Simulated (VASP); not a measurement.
Crystal: InTe.

```
Te In
1.0
     0.00000    3.08000    3.08000
     3.08000    0.00000    3.08000
     3.08000    3.08000    0.00000
Te In
1 1
Direct
  0.50000 0.50000 0.50000
  0.00000 0.00000 0.00000
```

| Item | Value |
| --- | --- |
| Program | VASP 6.6.1 |
| Task | relaxation of cell and atoms |
| Functional | RPBE |
| Potentials or basis | VASP PAW PBE potentials, release 64 (Te, In_d) |
| Cutoff | 600 eV |
| k mesh | 8 × 8 × 8 |
| Occupations | fermi-dirac, width 0.05 eV |
| Spin | no spin polarisation |

At the start: pressure 4.7 GPa; volume 29.22 Å³/atom.

Task: Where does the relaxation end?

Result: Over 3 steps the energy falls by 42.1 meV/atom and the volume is 32.41 Å³/atom (+10.9 %); space group Fm-3m (No. 225, to 0.05 Å).

Step by step:
```tsv
step	energy change (eV)	largest force (eV/Å)	pressure (GPa)	volume (Å³)
1	0.0000	0.0000	4.66	58.44
2	-0.0824	0.0000	-0.54	65.92
3	-0.0843	0.0000	0.02	64.83
```

Final structure:
```yaml
crystal:
  lattice:
    - [0.00000, 3.18846, 3.18846]
    - [3.18846, 0.00000, 3.18846]
    - [3.18846, 3.18846, 0.00000]
  atoms:
    - { symbol: Te, position: [0.50000, 0.50000, 0.50000] }
    - { symbol: In, position: [0.00000, 0.00000, 0.00000] }
```

Caveat: the PAW data sets were made with another functional, which shifts forces and pressure a little; the volume moved by +11 % from the deposited cell, more than functionals usually miss.

Time and hardware: the RPBE cell relaxation behind this (2 atoms in its input) took 29 s of wall time on one MPI rank of Intel Xeon 6975P-C (Granite Rapids). The command was `mpirun -np 1 vasp_std > vasp.out`. The host was shared with other jobs, which can slow a run.
